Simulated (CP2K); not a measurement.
The system is LaTe.

```
La Te
1.0
     4.55094    0.00000    0.00000
     2.27547    3.94123    0.00000
     2.27547    1.31374    3.71583
La Te
1 1
Direct
  0.00000 0.00000 0.00000
  0.50000 0.50000 0.50000
```

Base run:

- Program: CP2K 2026.2
- Functional: TASK
- Potentials or basis: POTENTIAL_UZH La GTH-SCAN-q11, Te GTH-SCAN-q6; TZVP-MOLOPT-SR-GTH, TZVP-MOLOPT-SCAN-GTH basis
- Density cutoff: 9184 eV
- k mesh: 7 × 7 × 7
- Occupations: fermi-dirac, width 0.1 eV
- Spin: no spin polarisation

Its results: band gap on the k mesh none (metal or under the smearing width); pressure 6.4 GPa.

**Question.** The run is repeated on the same cell with these changes: functional from TASK to r2SCAN; occupations from fermi-dirac, width 0.1 eV to fermi-dirac, width 0.0259 eV. What comes out?

**Answer.** Band gap on the k mesh none (metal or under the smearing width); pressure 1.6 GPa.

Caveats: spin-orbit coupling is left out, which moves the levels of the heavy elements; the basis of atomic orbitals isn't converged, which shifts pressures, moduli and gaps; the potentials were made for another functional, which shifts forces and pressure (some runs).

Wall time of the runs with 2 atoms in the input: r2SCAN band structure, 2.7 min; TASK band structure, 2.8 min. They ran on one thread of Arm Neoverse V2. Launch command: `OMP_NUM_THREADS=1 cp2k.psmp -i late_bands.inp -o late_bands.out`. This isn't a like-for-like benchmark. The hosts were shared, so the times are rough.
